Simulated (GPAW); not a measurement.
# Mg2Ge (Fm-3m) in GPAW: equation of state

How stiff is Mg2Ge in PBEsol, and what volume does it want? The cell is scaled to several volumes.

All numbers are computed with GPAW 26.7.0; they aren't measurements. Logs are shortened: lines on timing, memory, paths and dates and some standing lists are left out, and cuts for length are marked. The log counts tension as positive stress, the text compression.

## Step 1: Starting point

It takes space group Fm-3m (No. 225, cubic). The conventional cell has a = 6.378 Å, b = 6.378 Å, c = 6.378 Å, α = 90.00°, β = 90.00°, γ = 90.00°. Ge (site symmetry m-3m) is surrounded by 8 Mg at 2.76 Å. Mg (site symmetry -43m) is surrounded by 4 Ge at 2.76 Å.

## Step 2: Equation of state, PBEsol

run.py reads:

```python
from ase import Atoms
from ase.eos import EquationOfState
from ase.io import Trajectory
from ase.units import GPa
from gpaw import GPAW, PW, setup_paths

setup_paths.insert(0, '.')

atoms = Atoms(['Ge', 'Mg', 'Mg'],
              cell=[[0.0, 3.189, 3.189],
                    [3.189, 0.0, 3.189],
                    [3.189, 3.189, 0.0]],
              scaled_positions=[[0.0, 0.0, 0.0],
                                [0.75, 0.75, 0.75],
                                [0.25, 0.25, 0.25]],
              pbc=True)

traj = Trajectory('eos.traj', 'w')
volumes, energies = [], []
for x in [0.94, 0.96, 0.98, 1.0, 1.02, 1.04, 1.06]:
    a = atoms.copy()
    a.set_cell(atoms.cell * x**(1 / 3), scale_atoms=True)
    calc = GPAW(mode=PW(800),
                xc='PBEsol',
                kpts={'size': (7, 7, 7), 'gamma': True},
                occupations={'name': 'fermi-dirac', 'width': 0.05},
                nbands=22,
                convergence={'density': 1e-05, 'energy': 1e-05},
                maxiter=150,
                txt=f'eos-{x:.2f}.txt')
    a.calc = calc
    energies.append(a.get_potential_energy(force_consistent=True))
    volumes.append(a.get_volume())
    p = -a.get_stress()[:3].mean() / GPa
    calc.write(f'eos-{x:.2f}.gpw')
    traj.write(a)
    print(f'{x:.2f} {volumes[-1]:10.4f} A^3 {energies[-1]:14.6f} eV {p:9.3f} GPa', flush=True)

v0, e0, B = EquationOfState(volumes, energies, eos='birchmurnaghan').fit()
print(f'V0 = {v0:.4f} A^3, E0 = {e0:.6f} eV, B0 = {B / GPa:.2f} GPa')
```

Potentials or basis: PAW data sets generated in the run's folder for this functional, pw.

Started as:

```console
gpaw-setup -f PBEsol Ge Mg
OMP_NUM_THREADS=1 python run.py
```

The program printed:

```text
__  _  _
 | _ |_)|_||  |
 |__||  | ||/\| - 26.7.0

Input parameters:
  mode=PW(ecut=800.0),
  convergence={'density': 1e-05, 'energy': 1e-05},
  kpts=MonkhorstPack(size=(7, 7, 7), gamma=True),
  maxiter=150,
  nbands=22,
  occupations=Occupations(name='fermi-dirac', width=0.05),
  xc=XC(name='PBEsol')

Diagonalizing LCAO Hamiltonian
Converting LCAO to pw mode

                     Mg

            Mg

       Ge

Atoms  # Å, Bohr magnetons
|   | symbol |        x |        y |        z |    initial magnetic moments |
|---|--------|----------|----------|----------|-----------------------------|
| 0 |     Ge | 0.000000 | 0.000000 | 0.000000 | ( 0.0000,  0.0000,  0.0000) |
| 1 |     Mg | 4.685850 | 4.685850 | 4.685850 | ( 0.0000,  0.0000,  0.0000) |
| 2 |     Mg | 1.561950 | 1.561950 | 1.561950 | ( 0.0000,  0.0000,  0.0000) |

Unit cell  # Å
| periodic |        x |        y |        z |  lengths |    angles |
|----------|----------|----------|----------|----------|-----------|
|      yes | 0.000000 | 3.123900 | 3.123900 | 4.417862 | 60.000000 |
|      yes | 3.123900 | 0.000000 | 3.123900 | 4.417862 | 60.000000 |
|      yes | 3.123900 | 3.123900 | 0.000000 | 4.417862 | 60.000000 |

Number of symmetries: 48
Symmetry operations  # r_c * U_cc + t_c -> r_c
|    | kind |            matrix            |
|----|------|------------------------------|
|  0 |  σ   |  1, 0, 0,  1, 0,-1,  1,-1, 0 |
|  1 |  C2  |  1, 0, 0,  1,-1, 0,  1, 0,-1 |
|  2 |  E   |  1, 0, 0,  0, 1, 0,  0, 0, 1 |
|  3 |  σ   |  1, 0, 0,  0, 0, 1,  0, 1, 0 |
|  4 |  C4  |  1, 0,-1,  1, 0, 0,  1,-1, 0 |
|  5 |  S6  |  1, 0,-1,  1,-1, 0,  1, 0, 0 |
|  6 |  σ   |  1, 0,-1,  0, 1,-1,  0, 0,-1 |
|  7 |  C3  |  1, 0,-1,  0, 0,-1,  0, 1,-1 |
|  8 |  S6  |  1,-1, 0,  1, 0, 0,  1, 0,-1 |
|  9 |  C4  |  1,-1, 0,  1, 0,-1,  1, 0, 0 |
| 10 |  C3  |  1,-1, 0,  0,-1, 1,  0,-1, 0 |
| 11 |  σ   |  1,-1, 0,  0,-1, 0,  0,-1, 1 |
| 12 |  σ   |  0, 1, 0,  1, 0, 0,  0, 0, 1 |
| 13 |  C4  |  0, 1, 0,  0, 1,-1, -1, 1, 0 |
| 14 |  C3  |  0, 1, 0,  0, 0, 1,  1, 0, 0 |
| 15 |  S6  |  0, 1, 0, -1, 1, 0,  0, 1,-1 |
| 16 |  C2  |  0, 1,-1,  1, 0,-1,  0, 0,-1 |
| 17 |  σ   |  0, 1,-1,  0, 1, 0, -1, 1, 0 |
| 18 |  S4  |  0, 1,-1,  0, 0,-1,  1, 0,-1 |
| 19 |  C4  |  0, 1,-1, -1, 1, 0,  0, 1, 0 |
| 20 |  C3  |  0, 0, 1,  1, 0, 0,  0, 1, 0 |
| 21 |  σ   |  0, 0, 1,  0, 1, 0,  1, 0, 0 |
| 22 |  S6  |  0, 0, 1,  0,-1, 1, -1, 0, 1 |
| 23 |  C4  |  0, 0, 1, -1, 0, 1,  0,-1, 1 |
| 24 |  S4  |  0, 0,-1,  1, 0,-1,  0, 1,-1 |
| 25 |  C3  |  0, 0,-1,  0, 1,-1,  1, 0,-1 |
| 26 |  C2  |  0, 0,-1,  0,-1, 0, -1, 0, 0 |
| 27 |  S6  |  0, 0,-1, -1, 0, 0,  0,-1, 0 |
| 28 |  S4  |  0,-1, 1,  1,-1, 0,  0,-1, 0 |
| 29 |  C4  |  0,-1, 1,  0, 0, 1, -1, 0, 1 |
| 30 |  C2  |  0,-1, 1,  0,-1, 0,  1,-1, 0 |
| 31 |  σ   |  0,-1, 1, -1, 0, 1,  0, 0, 1 |
| 32 |  C3  |  0,-1, 0,  1,-1, 0,  0,-1, 1 |
| 33 |  S6  |  0,-1, 0,  0, 0,-1, -1, 0, 0 |
| 34 |  S4  |  0,-1, 0,  0,-1, 1,  1,-1, 0 |
| 35 |  C2  |  0,-1, 0, -1, 0, 0,  0, 0,-1 |
| 36 |  C2  | -1, 1, 0,  0, 1, 0,  0, 1,-1 |
| 37 |  S6  | -1, 1, 0,  0, 1,-1,  0, 1, 0 |
| 38 |  S4  | -1, 1, 0, -1, 0, 1, -1, 0, 0 |
| 39 |  C3  | -1, 1, 0, -1, 0, 0, -1, 0, 1 |
| 40 |  S6  | -1, 0, 1,  0, 0, 1,  0,-1, 1 |
| 41 |  C2  | -1, 0, 1,  0,-1, 1,  0, 0, 1 |
| 42 |  C3  | -1, 0, 1, -1, 1, 0, -1, 0, 0 |
| 43 |  S4  | -1, 0, 1, -1, 0, 0, -1, 1, 0 |
| 44 |  C2  | -1, 0, 0,  0, 0,-1,  0,-1, 0 |
| 45 |  i   | -1, 0, 0,  0,-1, 0,  0, 0,-1 |
| 46 |  σ   | -1, 0, 0, -1, 1, 0, -1, 0, 1 |
| 47 |  C2  | -1, 0, 0, -1, 0, 1, -1, 1, 0 |

BZ-sampling:
  Number of BZ points: 343
  Number of IBZ points: 20

  Monkhorst-Pack size: [7, 7, 7]
  Monkhorst-Pack shift: [0, 0, 0]

K-points  # in reciprocal-cell coordinates
|     |                                coordinates |     weight |
|-----|--------------------------------------------|------------|
|   0 | (  0.00000000,   0.00000000,   0.00000000) | 0.00291545 |
|   1 | (  0.14285714,   0.14285714,   0.00000000) | 0.01749271 |
|   2 | (  0.14285714,   0.14285714,   0.14285714) | 0.02332362 |
|   3 | (  0.28571429,   0.14285714,   0.14285714) | 0.03498542 |
|   4 | (  0.28571429,   0.28571429,   0.00000000) | 0.01749271 |
|   5 | (  0.28571429,   0.28571429,   0.14285714) | 0.06997085 |
|   6 | (  0.28571429,   0.28571429,   0.28571429) | 0.02332362 |
|   7 | (  0.42857143,  -0.28571429,  -0.28571429) | 0.03498542 |
|   8 | (  0.42857143,   0.28571429,  -0.42857143) | 0.13994169 |
|   9 | (  0.42857143,   0.28571429,  -0.28571429) | 0.06997085 |
| ... |                                            |            |
|  19 | (  0.42857143,   0.42857143,   0.42857143) | 0.02332362 |

Plane wave coefficients: 3147
Cutoff: 800.0 eV

Spin-components: 1 (collinear spins)
Bands:           22
Projectors:      15
Spin-degeneracy: 2
Datatype:        complex128

Parallelization:
  kpt:    1
  domain: 1
  band:   1

Density:
  Valence electrons: 24.0
  Components: 1
  Grid points: [30 30 30]
  Charge: 0.0  # |e|

Potential:
  Grid points: [30 30 30]

species:
  Ge:
    name:    Germanium
    Z:       32.0
    valence: 4
    core:    28
    charge:  0.0  # [|e|]
    compensation charges:
      type: gauss
      rc: 0.32  # [Å]
      lmax: 2
    cutoffs:
      filter: 1.77  # [Å]
      core: 3.42  # [Å]
    projectors
    | kind |    occ | energy [eV] | rcut [Å] |
    |------|--------|-------------|----------|
    |   4s |  2.000 |     -11.738 |    1.005 |
    |   4p |  2.000 |      -3.898 |    1.005 |
    |    s |        |      15.473 |    1.005 |
    |    p |        |      23.314 |    1.005 |
    |    d |        |       0.000 |    1.005 |

    Using partial waves for Ge as LCAO basis

  Mg:
    name:    Magnesium
    Z:       12.0
    valence: 10
    core:    2
    charge:  0.0  # [|e|]
    compensation charges:
      type: gauss
      rc: 0.33  # [Å]
      lmax: 2
    cutoffs:
      filter: 1.86  # [Å]
      core: 0.54  # [Å]
    projectors
    | kind |    occ | energy [eV] | rcut [Å] |
    |------|--------|-------------|----------|
    |   2s |  2.000 |     -79.588 |    1.090 |
    |   3s |  2.000 |      -4.679 |    1.090 |
    |   2p |  6.000 |     -46.550 |    1.085 |
    |   3p |  0.000 |      -1.306 |    1.085 |
    |    d |        |       0.000 |    1.037 |

    Using partial waves for Mg as LCAO basis

Reference energy: -67931.130601  # eV

eigensolver:
  PPCG
  Converge bands: occupied
  niter=2

density mixing:
  MSR1-Mixer
  Pratt-step length: 0.05
  Maximum mixing coefficient: 0.75
  Old densities: 10
  SVD Regularization: 0.005
  Good broyden scale: 1.0
  Trust region scale: 1.0
  Backstep threshold: 4.0
  History deletion threshold: 6.0
  Fourier metric: weight=20.0, sigma=0.015

occupation numbers:
  Fermi-Dirac:
    width: 0.0500  # eV

poisson solver:
  ecut: 6400.0  # eV

xc functional:
  name: PBEsol with 2 nearest neighbor stencil

convergence criteria:
- Maximum integral of absolute [dens]ity change: 1e-05 electrons / valence electron
- Maximum [total energy] change in last 3 cyles: 1e-05 eV / valence electron
- Maximum integral of absolute [eigenst]ate change: 4e-08 eV^2 / valence electron
maximum number of iterations: 150

SCF iterations
|iter     | |      energy | eigst |  dens |
|---------|-|-------------|-------|-------|
|iter:   1| |   -9.736611 | +0.16 |       |
|iter:   2| |   -9.672257 | -2.31 | -1.18 |
|iter:   3| |   -9.390106 | -1.87 | -1.21 |
|iter:   4| |   -9.390005 | -3.54 | -1.87 |
|iter:   5| |   -9.390091c| -4.13 | -2.33 |
|iter:   6| |   -9.390096c| -6.01 | -3.63 |
|iter:   7| |   -9.390097c| -7.07 | -4.07 |
|iter:   8| |   -9.390097c| -7.52c| -5.00 |
|iter:   9| |   -9.390097c| -8.24c| -5.98c|

Converged in 9 steps
Energy contributions relative to reference atoms: (reference = -67931.130601)

Energy contributions:
  Kinetic:          16.394086
  Coulomb:         -10.928717
  Zero:             -0.092853
  External:          0.000000
  Xc:              -14.761843
  Entropy:          -0.001540
  Spinorbit:         0.000000
  ----------------------------
  Free energy:      -9.390867
  Extrapolated:     -9.390097

dipole moment: (-20.398860, -20.398860, -20.398860)  # |e|*Ang

Fermi level: 4.972
Eigenvalues  # (at kpt = [0.000, 0.000, 0.000])
| band index |      eig [eV] | occ [0-2] |
|------------|---------------|-----------|
|          0 |       -70.842 |     2.000 |
|        ... |               |           |
|          4 |       -37.822 |     2.000 |
|          5 |       -37.805 |     2.000 |
|          6 |       -37.805 |     2.000 |
|          7 |       -37.805 |     2.000 |
|          8 |        -5.119 |     2.000 |
|          9 |         4.911 |     1.543 |
[... 8 lines left out ...]
|         18 |        11.729 |     0.000 |
|         19 |        12.208 |     0.000 |
|        ... |               |           |
|         21 |        12.208 |     0.000 |

Gap: 0.152 eV
Transition (v -> c):
  (s=0, k=0, n=11, [0.00, 0.00, 0.00]) -> (s=0, k=16, n=12, [0.43, 0.43, 0.00])
Direct/indirect transitions are different
Direct gap: 1.370 eV
Transition at: (s=0, k=0, n=11, [0.00, 0.00, 0.00])

Stress tensor  # eV/Ang^3
|         x |         y |         z |
|-----------|-----------|-----------|
| -0.021856 |  0.000000 |  0.000000 |
|  0.000000 | -0.021856 | -0.000000 |
|  0.000000 | -0.000000 | -0.021856 |

# Writing to eos-0.94.gpw (mode='')
```

Wall time 3 min (1 thread of Arm Neoverse V2, shared host); peak memory 0.38 GiB.

What came out:

```yaml
Equilibrium_volume: 21.55 Å³/atom
Bulk_modulus: 53 GPa
Pressure_derivative_of_the_bulk_modulus: 4.1
```

Energy against volume, from the lowest point:
```csv
volume (Å³/atom),energy (meV/atom)
20.324,12.77
20.756,5.15
21.188,1.01
21.621,0.00
22.053,1.82
22.486,6.19
22.918,12.86
```
